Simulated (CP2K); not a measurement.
Crystal: PbO (Litharge).

```xyz
4
Lattice="3.9900 0.0000 0.0000 0.0000 3.9900 0.0000 0.0000 0.0000 5.0100" Properties=species:S:1:pos:R:3 pbc="T T T"
Pb    1.9950    0.0000    3.8076
Pb    0.0000    1.9950    1.2024
O     1.9950    1.9950    0.0000
O     0.0000    0.0000    0.0000
```

Base run:

| Property | Result |
| --- | --- |
| Program | CP2K 2026.2 |
| Functional | PBE |
| Potentials or basis | POTENTIAL_UZH Pb GTH-PBE-q4, O GTH-PBE-q6; TZVP-MOLOPT-PBE-GTH basis |
| Density cutoff | 11565 eV |
| k mesh | 7 × 7 × 6 |
| Occupations | fermi-dirac, width 0.05 eV |
| Spin | no spin polarisation |

Its results: band gap on the k mesh 1.19 eV, indirect (least direct gap 2.22 eV); pressure 5.0 GPa; largest force 0.240 eV/Å.

Q: The run is repeated on the same cell with these changes: functional from PBE to PBEsol. What comes out?

A: Band gap on the k mesh 1.11 eV, indirect (least direct gap 2.17 eV); pressure 3.5 GPa; largest force 0.257 eV/Å.

PBEsol binds more tightly than PBE, so the same cell stands under less pressure.

Caveats: spin-orbit coupling is left out, which as a rule narrows the gap of such compounds by several tenths of an eV; the mesh misses the band edges, which the band path finds closer together; the basis of atomic orbitals isn't converged, which shifts pressures, moduli and gaps; the potentials were made for another functional, which shifts forces and pressure (some runs).

Wall time of the runs with 4 atoms in the input: PBE band structure, 13 s; PBEsol band structure, 14 s. They ran on one thread of AMD EPYC 9R45 (Zen 5). Launch command: `OMP_NUM_THREADS=1 cp2k.psmp -i pbo_bands.inp -o pbo_bands.out`. Each time covers all that its run computed. The hosts were shared with other jobs, which can slow a run.
